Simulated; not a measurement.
# EuZnGe

Method: PBE+U (U_eff = 6 eV on Eu 4f), scalar-relativistic; collinear spin; PAW, 420 eV, 6×6×4 k-mesh, Gaussian smearing of 0.05 eV; PAW files: the program's generated set soft_2.

Space group P6_3/mmc (No. 194). a = 4.359 Å, b = 4.359 Å, c = 8.769 Å, α = 90.00°, β = 90.00°, γ = 120.00°
| atom | site | symmetry | x | y | z |
| --- | --- | --- | --- | --- | --- |
| Eu | 2a | -3m. | 0.0000 | 0.0000 | 0.5000 |
| Ge | 2d | -6m2 | 0.6667 | 0.3333 | 0.2500 |
| Zn | 2c | -6m2 | 0.6667 | 0.3333 | 0.7500 |

The chain of runs began from a structure of the Materials Project database, expanded in volume; all values here are this work's own. Such entries can be computed or ordered models and not known phases.

Magnetic state: ferromagnetic, site spin moments Eu 6.93 μB.

Question: Which orbitals carry the states at the Fermi level, and how many states are there?

Answer: Within 0.1 eV of it: Eu 5d 59 %, Ge 4p 33 % (shares among the projected shells). The Fermi level sits on a steep edge: the density of states is 0.8, 1.1 and 1.5 states/eV per cell at −0.1, 0 and +0.1 eV.

Density of states (tetrahedra, averaged over 0.4 eV; states/eV per cell of 6 atoms; energy in eV from the Fermi level):

| E (eV) | DOS |
| --- | --- |
| -7.25 | 41.3 |
| -6.85 | 7.6 |
| -6.45 | 1.1 |
| -6.05 | 0.0 |
| -5.65 | 0.0 |
| -5.25 | 0.2 |
| -4.85 | 2.3 |
| -4.45 | 2.3 |
| -4.05 | 1.3 |
| -3.65 | 1.1 |
| -3.25 | 1.3 |
| -2.85 | 1.5 |
| -2.45 | 3.5 |
| -2.05 | 33.4 |
| -1.65 | 5.1 |
| -1.25 | 3.9 |
| -0.85 | 6.3 |
| -0.45 | 2.3 |
| -0.05 | 1.0 |
| 0.35 | 2.3 |
| 0.75 | 3.1 |
| 1.15 | 2.5 |
| 1.55 | 1.7 |
| 1.95 | 2.6 |
| 2.35 | 3.8 |
| 2.75 | 3.4 |
| 3.15 | 3.3 |
| 3.55 | 4.4 |
| 3.95 | 4.5 |
| 4.35 | 6.4 |
| 4.75 | 6.3 |
| 5.15 | 6.4 |
| 5.55 | 5.5 |
| 5.95 | 5.9 |

These numbers lack spin–orbit coupling. The run wasn't fully tested for a lower electronic state. Site moments are of spin, integrated over atomic spheres.

The run behind this (6 atoms in its input, 3 SCF iterations) needed 54 s (wall time) on 4 threads of Arm Neoverse V2, with a peak memory of 2.1 GiB. Command: `dft run input.yaml --threads 4 --pin off --max-ram 7168MiB --backend cpu --events-out ev --progress --plain --runs-dir out`. The host was shared with other jobs. The program was a development build.
